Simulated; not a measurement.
# ScGe (Cmcm): a series of runs

One crystal, ScGe, is run at these levels: LDA; tasks: relaxation of cell and atoms.

All numbers are computed with an electronic-structure code; they aren't measurements. Logs are shortened: lines on timing, memory, paths and dates and some standing lists are left out, and cuts for length are marked.

## (1) Starting point

The structure is orthorhombic, space group Cmcm (No. 63). Conventional cell: a = 4.010 Å, b = 10.102 Å, c = 3.775 Å, α = 90.00°, β = 90.00°, γ = 90.00°. Ge (site symmetry m2m) has 2 Ge at 2.61 Å and 5 Sc at 2.76 to 2.80 Å as nearest neighbours. Sc (site symmetry m2m) has 7 Ge at 2.76 to 3.04 Å as nearest neighbours.

The cell comes from a database or a generator and needn't be the stable form of this composition.

## (2) Relaxation of cell and atoms, LDA, target pressure 5 GPa, at which the enthalpy is minimised

File input.yaml:

```yaml
crystal:
  lattice:
    - [2.0048454203, -5.0508365081, 0.0]
    - [2.0048454203, 5.0508365081, 0.0]
    - [0.0, 0.0, 3.77495441]
  atoms:
    - { symbol: Ge, position: [0.41049283, 0.58950717, 0.75] }
    - { symbol: Ge, position: [0.58950717, 0.41049283, 0.25] }
    - { symbol: Sc, position: [0.13699073, 0.86300927, 0.75] }
    - { symbol: Sc, position: [0.86300927, 0.13699073, 0.25] }
hamiltonian:
  xc: lda
  pseudopotentials: { kind: paw }
kpoints:
  mp_grid: { grid: [5, 5, 5] }
scf:
  occupations: { method: fermi_dirac, width: 0.05 }
output:
  forces: true
  stress: true
  eigenvalues: true
relax:
  f_tol: 0.01
  max_steps: 40
  cell: { stress_tol: 0.05, p_target: 5.0 }
```

Potentials or basis: built-in PAW.

Launch:

```sh
dft run input.yaml --threads 2 --pin off --max-ram 5632MiB --backend cpu --events-out ev --progress --plain --runs-dir out
```

The program printed:

```text
Warning: RAYON_NUM_THREADS=2 ignored (pool sized by the plan → 2); use --threads N
Engine: dft, aarch64-unknown-linux-gnu
Pseudopotentials: kind: paw
Pseudopotential: Ge, paw, valence charge 14, recommended cutoff 420 eV (normal), Ge.paw
Pseudopotential: Sc, paw, valence charge 11, recommended cutoff 420 eV (normal), Sc.paw
Functional definition: SPW92
  exchange = slater_x
  correlation = pw_c
Crystal: 4 atoms, lattice volume = 76.451 Å³
Basis set: ecut = 420 eV, 1483 PW (Γ)
Bands: 30, of which v1, the nominal top of the filled ones, is band 25 counted from 1 (24 counted from 0)
Symmetry: 8 space group operations
Space group: Cmcm (ITA 63), of the structure as read, at distance tolerance 4.2e-5 Å
k-points: 27 of 125
Non-local potential: Ge, projectors of the file, l = 0: 2, l = 1: 2, l = 2: 3, l = 3: 1
Non-local potential: Sc, projectors of the file, l = 0: 3, l = 1: 2, l = 2: 3, l = 3: 1
PAW form: soft (Blöchl's): semilocal exchange-correlation on the pseudo side does not see the compensation charge
PAW frozen core: Ge, regenerated for the run's functional, and the local potential with it (the file was generated under x = pbe(κ = 0.804, μ = 0.2195149727645171), c = pbe(β = 0.06672455060314922))
PAW frozen core: Sc, regenerated for the run's functional, and the local potential with it (the file was generated under x = pbe(κ = 0.804, μ = 0.2195149727645171), c = pbe(β = 0.06672455060314922))
PAW one-centre angular grid: Ge, 590 points (default); XC on 64 Gauss nodes
PAW one-centre angular grid: Sc, 590 points (default); XC on 64 Gauss nodes
Initial density: superposition of atomic densities (neutral atoms: chi_scale 0, normalization atom), corrected by the library's trained network
Initial wavefunctions: pseudopotential atomic-orbital guess
Functional: x = slater, c = lda
SCF iter   1: F=—  HF=-12613.167365 eV  |F-HF|=—  |Δ(HF+E_count)|=         —  Δρ=5.71e-3  dr2=1.69e-2  ethr=1.77e-3  ⟨swp⟩=5.3  Hψ=3230  notcnv=0
preconditioner: auto → Resta (q_TF=auto, 2.542 Å⁻¹)  ε∞=2.9  [insulator: Δε(μ)=0.242 eV  Ē_g=20.807 eV  σ=0.050 eV  W_gap=0.75  n_scr=26 (ndim 8)  ℏωp=28.8 eV  f_vac=0.000  D(μ)=1.49/eV (n_scr^D=8)  ε∞_Penn≈2.9]
SCF iter   2: F=—  HF=-12613.163118 eV  |F-HF|=—  |Δ(HF+E_count)|=   4.25e-3  Δρ=2.56e-3  dr2=2.84e-3  ethr=3.37e-5  ⟨swp⟩=3.0  Hψ=1754  notcnv=0
SCF iter   3: F=—  HF=-12613.162806 eV  |F-HF|=—  |Δ(HF+E_count)|=   3.12e-4  Δρ=8.48e-4  dr2=3.09e-4  ethr=5.68e-6  ⟨swp⟩=2.0  Hψ=962  notcnv=0
SCF iter   4: F=—  HF=-12613.162793 eV  |F-HF|=—  |Δ(HF+E_count)|=   1.27e-5  Δρ=1.49e-4  dr2=1.35e-5  ethr=6.18e-7  ⟨swp⟩=2.0  Hψ=1255  notcnv=0
SCF iter   5: F=—  HF=-12613.162785 eV  |F-HF|=—  |Δ(HF+E_count)|=   7.94e-6  Δρ=4.01e-5  dr2=1.02e-6  ethr=2.70e-8  ⟨swp⟩=2.0  Hψ=1268  notcnv=0
SCF iter   6: F=-12613.162785 eV  HF=-12613.162785 eV  |F-HF|=2.44e-9  |Δ(HF+E_count)|=   2.70e-8  Δρ=1.03e-5  dr2=4.65e-8  ethr=2.00e-10  ⟨swp⟩=5.0  Hψ=2967  notcnv=0
SCF 1 converged in 6 iterations: F = -12613.162785 eV  dr2 = 4.65e-8
relax step   1: F+E_penalty+E_count = -12613.16278503 eV  Δ(F+E_penalty+E_count) = +0.000e0 eV  max|allowed force component| = 1.167e-1 eV/Å  Δτ_max = 0.0000 Å  P = -5.692 GPa  Ω = 76.451 Å³  (6 SCF iters, dr2 threshold 1.00e-7 eV, accepted)
Crystal: 4 atoms, lattice volume = 66.591 Å³
Basis set: ecut = 420 eV, 1303 PW (Γ)
Initial density: handed on by an earlier stage of this run
Initial wavefunctions: those handed on with the density
iter 1 solved again at ethr=1.28e-4 eV; its pass at ethr=3.10e-3 eV (dr2=6.38e-2 eV) is discarded
SCF iter   1: F=—  HF=-12613.108251 eV  |F-HF|=—  |Δ(HF+E_count)|=         —  Δρ=7.10e-3  dr2=6.40e-2  ethr=1.28e-4  ⟨swp⟩=1.1  Hψ=4246  notcnv=0
preconditioner: auto → Resta (q_TF=auto, 2.601 Å⁻¹)  ε∞=3.2  [insulator: Δε(μ)=0.258 eV  Ē_g=20.848 eV  σ=0.050 eV  W_gap=0.72  n_scr=24 (ndim 8)  ℏωp=30.9 eV  f_vac=0.000  D(μ)=1.42/eV (n_scr^D=8)  ε∞_Penn≈3.2]
[... 53 lines left out ...]
iter 4 did not close the SCF: its close was put off for the readings that it lacked (scf_convergence_deferred on its scf_iter line)
SCF iter   4: F=-12613.204615 eV  HF=-12613.204615 eV  |F-HF|=9.66e-9  |Δ(HF+E_count)|=   3.31e-8  Δρ=3.05e-6  dr2=5.26e-9  ethr=1.68e-10  ⟨swp⟩=2.0  Hψ=1420  notcnv=0
iter 5 did not close the SCF: its close was put off for the readings that it lacked (scf_convergence_deferred on its scf_iter line)
SCF iter   5: F=-12613.204615 eV  HF=-12613.204615 eV  |F-HF|=1.35e-10  |Δ(HF+E_count)|=   3.89e-9  Δρ=9.93e-7  dr2=4.45e-10  ethr=1.05e-11  ⟨swp⟩=2.0  Hψ=1266  notcnv=0
SCF iter   6: F=-12613.204615 eV  HF=-12613.204615 eV  |F-HF|=7.28e-12  |Δ(HF+E_count)|=  4.55e-11  Δρ=2.94e-7  dr2=3.86e-11  ethr=1.00e-12  ⟨swp⟩=1.0  Hψ=2363  notcnv=0
SCF 6 converged in 6 iterations: F = -12613.204615 eV  dr2 = 3.86e-11
relax step   6: F+E_penalty+E_count = -12613.20461516 eV  Δ(F+E_penalty+E_count) = -1.024e-3 eV  max|allowed force component| = 2.661e-3 eV/Å  Δτ_max = 0.0002 Å  P = +4.993 GPa  Ω = 68.903 Å³  energy of the carried Pulay correction = +9.784e-4 eV  (6 SCF iters, dr2 threshold 3.15e-7 eV, accepted)
Initial wavefunctions: pseudopotential atomic-orbital guess (no wavefunctions were taken with the density)
iter 1 solved again at ethr=1.52e-8 eV; its pass at ethr=3.10e-3 eV (dr2=7.62e-6 eV) is discarded
SCF iter   1: F=—  HF=-12613.203536 eV  |F-HF|=—  |Δ(HF+E_count)|=         —  Δρ=6.29e-5  dr2=4.86e-7  ethr=1.52e-8  ⟨swp⟩=2.9  Hψ=5163  notcnv=0
preconditioner: auto → Resta (q_TF=auto, 2.586 Å⁻¹)  ε∞=3.1  [insulator: Δε(μ)=0.243 eV  Ē_g=20.978 eV  σ=0.050 eV  W_gap=0.68  n_scr=26 (ndim 8)  ℏωp=30.3 eV  f_vac=0.000  D(μ)=1.38/eV (n_scr^D=8)  ε∞_Penn≈3.1]
SCF iter   2: F=—  HF=-12613.203534 eV  |F-HF|=—  |Δ(HF+E_count)|=   1.60e-6  Δρ=5.41e-5  dr2=8.62e-7  ethr=9.71e-10  ⟨swp⟩=2.0  Hψ=1264  notcnv=0
SCF iter   3: F=—  HF=-12613.203534 eV  |F-HF|=—  |Δ(HF+E_count)|=   1.77e-8  Δρ=1.78e-5  dr2=8.05e-8  ethr=9.71e-10  ⟨swp⟩=2.0  Hψ=1263  notcnv=0
SCF iter   4: F=—  HF=-12613.203534 eV  |F-HF|=—  |Δ(HF+E_count)|=   6.05e-8  Δρ=2.02e-6  dr2=1.54e-9  ethr=1.61e-10  ⟨swp⟩=2.0  Hψ=1250  notcnv=0
SCF iter   5: F=—  HF=-12613.203534 eV  |F-HF|=—  |Δ(HF+E_count)|=  7.13e-10  Δρ=5.36e-7  dr2=1.24e-10  ethr=3.08e-12  ⟨swp⟩=2.0  Hψ=1266  notcnv=0
SCF iter   6: F=-12613.203534 eV  HF=-12613.203534 eV  |F-HF|=3.64e-12  |Δ(HF+E_count)|=  2.00e-10  Δρ=9.03e-8  dr2=1.59e-12  ethr=1.00e-12  ⟨swp⟩=4.0  Hψ=2714  notcnv=0
SCF 7 converged in 6 iterations: F = -12613.203534 eV  dr2 = 1.59e-12
relax step   7: F+E_penalty+E_count = -12613.20353398 eV  Δ(F+E_penalty+E_count) = +1.081e-3 eV  max|allowed force component| = 2.616e-3 eV/Å  Δτ_max = 0.0000 Å  P = +4.998 GPa  Ω = 68.903 Å³  stress off target by 5.77e-3 GPa  SCF on the basis re-selected at this cell (its energy is not comparable with the rows above)  (6 SCF iters)
basis re-selected at this cell: Δ(F+E_penalty+E_count) = +1.081e-3 eV, ΔP = +0.005 GPa vs the last step (what re-selecting the basis moved, of the pressure what is left beyond the Pulay correction that the steps carried, after the strain that the cell walked since its last selection, with what the two solves' SCF thresholds leave and, on support functions, any second-order correction that the steps lacked; it is no measure of the basis error at this ecutwfc). The dense FFT grid was sized anew with the basis: this SCF ran on 36×36×25 points, the steps before it on 40×40×27, so part of this shift can come from that change (see relax.cell in the input reference). This SCF's stress stands 5.77e-3 GPa from its target on what of the cell is left free (relax.cell.stress_tol is 5.00e-2 GPa) and its largest allowed force component is 2.62e-3 eV/Å (relax.f_tol is 1.00e-2 eV/Å): within both
SCF converged after 6 iterations
Free energy (F): -12613.203534 eV
Harris-Foulkes:  -12613.203534 eV  (|F-HF|=3.64e-12)
Internal energy: -12613.191585 eV  (E = F + TS)
E sigma→0 (E₀):  -12613.197560 eV
Entropy (-TS):   -0.011949 eV (-2.987 meV/atom)
Fermi energy:    12.742169 eV
--- Per-component energies (eV) ---
  E_band       = -429.265339
  E_kinetic    = 758.607801
  E_local      = -5796.496527  (includes V_loc(G=0)·N_el)
  E_nonlocal   = 1016.754656
  E_hartree    = 2429.009588
  E_xc         = -363.944541
  E_vxc        = -396.835630  (∫ρ·V_xc dr)
  E_paw        = -5703.154701  (= ΣΔE_a)
  E_vpaw       = -869.315326  (= ΣTr[D̂ρ^β])
  E_aug_tail   = 0.000519  (compensation charges beyond the density's cutoff)
  E_ewald      = -4958.394877
  E_core_change = 4.426498  (= ΣΔE_core)
  E_smearing   = -0.011949  (= −TS)
  E_closure    = -0.000000  (closes the sum)
  Σ components = -12613.203534   (vs F -12613.203534, Δ=0.00e0)
--- Forces (eV/Å), atoms counted from 1 ---
  atom   1  Ge    -0.00000000     0.00231165    -0.00000000
  atom   2  Ge     0.00000000    -0.00231165     0.00000000
  atom   3  Sc    -0.00000000     0.00261626     0.00000000
  atom   4  Sc     0.00000000    -0.00261626    -0.00000000
  max |Σ_I F_I| component: 5.55e-17 eV/Å
--- Stress (GPa, compression-positive) ---
        4.994231       0.000000      -0.000000
        0.000000       4.995070       0.000000
       -0.000000       0.000000       5.005264
  P = ⅓ Tr σ = 4.9982 GPa (49.982 kbar)
--- Band table (eV; the first three rows and the last of 27) ---
  k-point 0: bands = ["-35.7833", "-35.7346", "-14.8913", "-14.7655", "-14.7376", "-14.7273", "-14.6174", "-14.6128", "-11.6428", "-11.5861", "-11.5047", "-11.4914", "-11.4728", "-11.4347", "-11.4303", "-11.4032", "-11.3850", "-11.3566", "0.9359", "5.6835", "9.4233", "10.9781", "11.5942", "11.8199", "13.0204", "13.4075", "13.9384", "14.8184", "15.0055", "15.2670"]
  k-point 1: bands = ["-35.7767", "-35.7373", "-14.8638", "-14.7649", "-14.7603", "-14.7340", "-14.6583", "-14.6402", "-11.6268", "-11.5664", "-11.4981", "-11.4910", "-11.4783", "-11.4405", "-11.4196", "-11.4074", "-11.3822", "-11.3650", "1.3951", "5.6812", "9.3626", "9.7306", "10.8527", "12.3821", "12.5414", "12.9354", "14.0243", "15.1140", "15.1801", "15.4065"]
  k-point 2: bands = ["-35.7613", "-35.7463", "-14.7986", "-14.7871", "-14.7603", "-14.7485", "-14.7368", "-14.7013", "-11.5830", "-11.5303", "-11.5201", "-11.4762", "-11.4730", "-11.4720", "-11.4098", "-11.4063", "-11.3779", "-11.3748", "2.7005", "4.5472", "8.9330", "10.0986", "10.8075", "11.2688", "11.2813", "12.0121", "15.4199", "15.6312", "15.7137", "15.8353"]
  k-point 26: bands = ["-35.7561", "-35.7513", "-14.8854", "-14.8629", "-14.7676", "-14.7383", "-14.6537", "-14.6335", "-11.5825", "-11.5312", "-11.5113", "-11.4822", "-11.4777", "-11.4684", "-11.4083", "-11.4036", "-11.3788", "-11.3755", "3.0868", "4.7758", "7.5301", "9.0062", "11.1892", "11.6862", "12.1965", "12.9027", "14.2445", "15.0664", "15.2134", "15.4814"]
--- Relaxed structure (6 steps of the walk, 6 accepted, 1 SCFs on fresh bases) ---
  F+E_penalty+E_count = -12613.20353398 eV   max|allowed force component| = 2.616e-3 eV/Å   (the final SCF, on the basis selected at the relaxed cell)
  cell:  # Å, volume = 68.9027 Å³
    - [1.9303194071805703, -4.870379457779746, 0.0]
    - [1.9303194071805703, 4.870379457779746, 0.0]
    - [0.0, 0.0, 3.6644957672118155]
  atoms:
    - { symbol: Ge, position: [0.4102675667832891, 0.5897324332167105, 0.7500000000000001] }
    - { symbol: Ge, position: [0.5897324332167105, 0.4102675667832891, 0.25] }
    - { symbol: Sc, position: [0.13661912841021945, 0.8633808715897804, 0.7500000000000001] }
    - { symbol: Sc, position: [0.8633808715897804, 0.13661912841021945, 0.25] }
```

Run time: 15 s. Hardware: 2 threads of Arm Neoverse V1, shared host; peak memory 0.4 GiB.

What came out:

| Item | Value |
| --- | --- |
| Free energy | -12613.2035 eV |
| Relaxed volume | 17.23 Å³/atom |
| Relaxed cell | a = 5.239 Å, b = 5.239 Å, c = 3.664 Å, α = 90.00°, β = 90.00°, γ = 136.76° |
| Space group after relaxing (to 0.05 Å) | Cmcm (No. 63) |
| Energy change on relaxing (the enthalpy is what falls) | -10.2 meV/atom |
| Ionic steps | 7 |
| Pressure after relaxing | 5.0 GPa |
| Band gap on the k mesh | none (metal or under the smearing width) |

Forces in eV/Å, atoms in the order of the input:
```
Ge   0.000  0.002  0.000
Ge   0.000 -0.002  0.000
Sc   0.000  0.003  0.000
Sc   0.000 -0.003  0.000
```

Step by step:
```csv
step,energy change (eV),largest force (eV/Å),volume (Å³)
1,0.0000,0.1167,76.45
2,0.0747,0.2533,66.59
3,-0.0510,0.0957,69.27
4,-0.0414,0.0610,68.91
5,-0.0408,0.0098,68.88
6,-0.0418,0.0027,68.90
7,-0.0407,0.0026,68.90
```

Final structure:
```
Ge Sc
1.0
     1.93032   -4.87038    0.00000
     1.93032    4.87038    0.00000
     0.00000    0.00000    3.66450
Ge Sc
2 2
Direct
  0.41027 0.58973 0.75000
  0.58973 0.41027 0.25000
  0.13662 0.86338 0.75000
  0.86338 0.13662 0.25000
```

Levels at points of the mesh, in eV from the Fermi level:
```
           k point  band 23  band 24  band 25  band 26  band 27  band 28
(0.00, 0.00, 0.00)    -1.15    -0.92     0.28     0.67     1.20     2.08
```

Caveat: the plane-wave basis is chosen anew once the cell has moved, so the energies of steps on either side of that aren't comparable; the PAW data sets come from PBE, with cores solved anew for the run's functional, which leaves a small shift of forces and pressure.

## (3) Relaxation of cell and atoms, LDA, target pressure 10 GPa, at which the enthalpy is minimised

Edit input.yaml of step 2 so:

```diff
@@ -21,2 +21,6 @@
   eigenvalues: true
+  write_density: true
+  write_potential: true
+  elf: true
+  volumetric_format: npy
 relax:
@@ -24,2 +28,2 @@
   max_steps: 40
-  cell: { stress_tol: 0.05, p_target: 5.0 }
+  cell: { stress_tol: 0.05, p_target: 10.0 }
```

Potentials or basis: built-in PAW.

Launch:

```sh
dft run input.yaml --threads 2 --pin off --max-ram 5632MiB --backend cpu --events-out ev --progress --plain --runs-dir out
```

The program printed:

```text
Warning: RAYON_NUM_THREADS=2 ignored (pool sized by the plan → 2); use --threads N
Engine: dft, aarch64-unknown-linux-gnu
Pseudopotentials: kind: paw
Pseudopotential: Ge, paw, valence charge 14, recommended cutoff 420 eV (normal), Ge.paw
Pseudopotential: Sc, paw, valence charge 11, recommended cutoff 420 eV (normal), Sc.paw
Functional definition: SPW92
  exchange = slater_x
  correlation = pw_c
[... 142 lines left out ...]
  k-point 1: bands = ["-35.1011", "-35.0548", "-14.2188", "-14.1073", "-14.1028", "-14.0702", "-13.9875", "-13.9653", "-11.0945", "-11.0280", "-10.9570", "-10.9467", "-10.9336", "-10.8872", "-10.8684", "-10.8547", "-10.8296", "-10.8070", "1.7753", "6.2001", "9.8344", "10.2523", "11.3695", "12.9403", "13.0728", "13.4653", "14.6223", "15.7562", "15.8499", "16.0637"]
  k-point 2: bands = ["-35.0829", "-35.0652", "-14.1440", "-14.1342", "-14.1028", "-14.0886", "-14.0791", "-14.0353", "-11.0471", "-10.9904", "-10.9761", "-10.9292", "-10.9240", "-10.9223", "-10.8581", "-10.8529", "-10.8237", "-10.8190", "3.1252", "5.0381", "9.4045", "10.6218", "11.3073", "11.7821", "11.7940", "12.5390", "16.0801", "16.3017", "16.3873", "16.5612"]
  k-point 26: bands = ["-35.0767", "-35.0712", "-14.2459", "-14.2204", "-14.1105", "-14.0770", "-13.9822", "-13.9593", "-11.0465", "-10.9915", "-10.9647", "-10.9371", "-10.9302", "-10.9176", "-10.8561", "-10.8493", "-10.8247", "-10.8198", "3.5280", "5.2934", "7.9709", "9.5120", "11.7197", "12.2184", "12.7167", "13.4537", "14.8370", "15.6994", "15.8505", "16.1402"]
--- Relaxed structure (6 steps of the walk, 6 accepted, 1 SCFs on fresh bases) ---
  F+E_penalty+E_count = -12613.08821081 eV   max|allowed force component| = 9.326e-4 eV/Å   (the final SCF, on the basis selected at the relaxed cell)
  cell:  # Å, volume = 66.4144 Å³
    - [1.905069426576526, -4.812699100590521, 0.0]
    - [1.905069426576526, 4.812699100590521, 0.0]
    - [0.0, 0.0, 3.621867049751064]
  atoms:
    - { symbol: Ge, position: [0.41029773460780905, 0.5897022653921908, 0.7500000000000002] }
    - { symbol: Ge, position: [0.5897022653921908, 0.41029773460780905, 0.25000000000000006] }
    - { symbol: Sc, position: [0.13698031529347343, 0.8630196847065266, 0.7500000000000002] }
    - { symbol: Sc, position: [0.8630196847065266, 0.13698031529347343, 0.25000000000000006] }
```

Run time: 16 s. Hardware: 2 threads of Arm Neoverse V1, shared host; peak memory 0.4 GiB.

Results:

- Free energy: -12613.0882 eV
- Relaxed volume: 16.60 Å³/atom
- Relaxed cell: a = 5.176 Å, b = 5.176 Å, c = 3.622 Å, α = 90.00°, β = 90.00°, γ = 136.81°
- Space group after relaxing (to 0.05 Å): Cmcm (No. 63)
- Energy change on relaxing (the enthalpy is what falls): +18.6 meV/atom
- Ionic steps: 7
- Pressure after relaxing: 10.0 GPa
- Band gap on the k mesh: none (metal or under the smearing width)

The path:
| step | energy change (eV) | largest force (eV/Å) | volume (Å³) |
| --- | --- | --- | --- |
| 1 | 0.0000 | 0.1167 | 76.45 |
| 2 | 0.0871 | 0.1784 | 66.29 |
| 3 | 0.0740 | 0.1023 | 66.43 |
| 4 | 0.0729 | 0.0702 | 66.42 |
| 5 | 0.0736 | 0.0121 | 66.41 |
| 6 | 0.0731 | 0.0013 | 66.41 |
| 7 | 0.0746 | 0.0009 | 66.41 |

Final structure:
```yaml
crystal:
  lattice:
    - [1.90507, -4.81270, 0.00000]
    - [1.90507, 4.81270, 0.00000]
    - [0.00000, 0.00000, 3.62187]
  atoms:
    - { symbol: Ge, position: [0.41030, 0.58970, 0.75000] }
    - { symbol: Ge, position: [0.58970, 0.41030, 0.25000] }
    - { symbol: Sc, position: [0.13698, 0.86302, 0.75000] }
    - { symbol: Sc, position: [0.86302, 0.13698, 0.25000] }
```

Caveat: the plane-wave basis is chosen anew once the cell has moved, so the energies of steps on either side of that aren't comparable; the PAW data sets come from PBE, with cores solved anew for the run's functional, which leaves a small shift of forces and pressure.

[end of part 1 of 2]
